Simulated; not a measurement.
Wanted: the native input for a run.

- Task: band structure
- Functional: r2SCAN
- Potentials or basis: built-in PAW
- Cutoff: 500 eV (not typed: the program's choice for these potentials)
- k mesh: 6 × 6 × 6
- Occupations: fermi-dirac, width 0.05 eV
- Spin: no spin polarisation
- Path: [["G", "X", "W", "K", "G", "L", "U", "W", "L", "K"], ["U", "X"]]
- Points for each segment of the path: 14

ThP:

```
Th P
1.0
     0.00000    2.91200    2.91200
     2.91200    0.00000    2.91200
     2.91200    2.91200    0.00000
Th P
1 1
Cartesian
  2.9120 2.9120 2.9120
  0.0000 0.0000 0.0000
```

One way to write it, as run:

input.yaml

```yaml
crystal:
  lattice:
    - [0.0, 2.912, 2.912]
    - [2.912, 0.0, 2.912]
    - [2.912, 2.912, 0.0]
  atoms:
    - { symbol: Th, position: [0.5, 0.5, 0.5] }
    - { symbol: P, position: [0.0, 0.0, 0.0] }
hamiltonian:
  xc: r2scan
  pseudopotentials: { kind: paw }
kpoints:
  mp_grid: { grid: [6, 6, 6] }
  band_path:
    path:
      - [[0.0, 0.0, 0.0], [0.5, 0.0, 0.5], [0.5, 0.25, 0.75], [0.375, 0.375, 0.75], [0.0, 0.0, 0.0], [0.5, 0.5, 0.5], [0.625, 0.25, 0.625], [0.5, 0.25, 0.75], [0.5, 0.5, 0.5], [0.375, 0.375, 0.75]]
      - [[0.625, 0.25, 0.625], [0.5, 0.0, 0.5]]
    npoints: 14
scf:
  occupations: { method: fermi_dirac, width: 0.05 }
  n_extra_bands: 6
output:
  forces: true
  stress: true
  eigenvalues: true
  fatbands: false
```

Potentials or basis: built-in PAW.

Command:

```sh
$ dft run input.yaml --threads 2 --pin off --max-ram 5632MiB --backend cpu --events-out ev --progress --plain --runs-dir out
```

Results of the run:

| Property | Result |
| --- | --- |
| Pressure | 2.8 GPa |
| Band gap on the k mesh | none (metal or under the smearing width) |

Caveat: the magnetic or orbital state may not be the lowest; spin-orbit coupling is left out, which moves the levels of the heavy elements; the PAW data sets come from PBE, with cores solved anew for the run's functional, which leaves a small shift of forces and pressure.

It took 6.3 s on 2 threads of Arm Neoverse N1 (shared host), peak memory 0.45 GiB.
